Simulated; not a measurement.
**Ti$_{2}$O under strain**

These are results of DFT PBE, scalar-relativistic, plane waves, PAW, not measurements. Settings: 420 eV cutoff, 18×18×10 k-mesh, Gaussian smearing of 0.10 eV, no spin polarisation.

The relaxed crystal:

```yaml
crystal:
  lattice:
    - [2.97900, 0.00000, 0.00000]
    - [-1.48950, 2.57989, 0.00000]
    - [0.00000, 0.00000, 4.80502]
  atoms:
    - { symbol: Ti, position: [0.66667, 0.33333, 0.26616] }
    - { symbol: Ti, position: [0.33333, 0.66667, 0.73384] }
    - { symbol: O, position: [0.00000, 0.00000, 0.00000] }
```

Deformation: biaxial strain in the a-b plane, with the length and tilt of c and the atoms relaxed, all within the symmetry that the strain leaves. Energies are extrapolated to zero smearing.

```
strain (%)  ΔE (meV/atom) a (Å) b (Å) c (Å)
      -3.0           25.3  2.890  2.890  4.903
      -2.0           10.8  2.919  2.919  4.870
      -1.0            2.6  2.949  2.949  4.838
      +0.0            0.0  2.979  2.979  4.805
      +1.0            2.6  3.009  3.009  4.773
      +2.0           10.1  3.039  3.039  4.741
      +3.0           22.0  3.068  3.068  4.709
```

Task: What stiffness (1/V) d²E/dε² at zero strain does a cubic fit over all points give?

Result: A cubic fit gives (1/V) d²E/dε² = 684 GPa at zero strain (twice the biaxial modulus).

Task: How does the free axis c answer a small strain?

Result: Between the innermost points its strain is -0.67 times the applied one.

Wall-clock times with 3 atoms in the input, where recorded: PBE single point, 11 s; PBE cell relaxation (6 runs), 33 to 45 s each. They ran on one thread (processor not recorded). The times give a sense of scale, and aren't a controlled comparison. The program was a development build.
